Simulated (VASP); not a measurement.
Runs of VASP 6.6.1 on Al4Ag3. The cell holds a slab with vacuum, 7 atoms: a = 2.926 Å, b = 2.926 Å, c = 28.283 Å, α = 90.00°, β = 90.00°, γ = 120.00°. 

```csv
task,level,U,cell,cutoff (eV),smearing,dipole correction,atoms held fixed (from 0),other keys,gap on the mesh (eV),largest force (eV/Å)
relaxation of the atoms,PBE+D3(BJ),-,"atoms relaxed from: the (0 0 1) slab of AlAg, cut from the database cell, not relaxed",520,gaussian 0.05 eV,yes,"[0, 4, 1]",-,none,-
electron localisation function,PBEsol+U,Ag d U = 6.2 eV,as given,500,gaussian 0.1 eV,-,-,ADDGRID = yes; NBANDS = 26,none,(a)
work function,PBE,-,"the (0 0 1) slab of AlAg, cut from the database cell, not relaxed",520,gaussian 0.05 eV,yes,-,-,none,0.48
relaxation of the atoms,PBEsol,-,"atoms relaxed from: the (0 0 1) slab of AlAg, cut from the database cell, not relaxed",520,gaussian 0.05 eV,yes,"[0, 4, 1]",-,none,-
single point,PBE,-,"the (0 0 1) slab of AlAg, cut from the database cell, not relaxed",520,fermi-dirac 0.05 eV,yes,-,-,none,0.47
```

Alike in all rows: potentials or basis VASP PAW PBE potentials, release 64 (Al, Ag); no spin polarisation; k mesh 10 × 10 × 1.

Task: Fill in the values left out.

Result: (a) 0.26.

Caveats: the PAW data sets were made with another functional, which shifts forces and pressure a little (some runs); U without spin polarisation on a metal has little footing (some runs); the U is typed as a test and isn't derived for this compound (some runs).

A k mesh can miss the band edges, and the runs leave out spin-orbit coupling on Ag.

A gap of «none» marks a metal or a gap under the smearing width.

Timing: 5 timed runs behind this needed 2.3 to 17 min of wall time each (median 2.8 min), on one MPI rank of Intel Xeon Platinum 8488C (Sapphire Rapids). For example: PBE single point, 2.6 min; PBE+D3(BJ) relaxation, 14 min; PBEsol relaxation, 17 min. Launch command: `mpirun -np 1 vasp_std > vasp.out`. This isn't a like-for-like benchmark. The hosts were shared, so the times are rough.
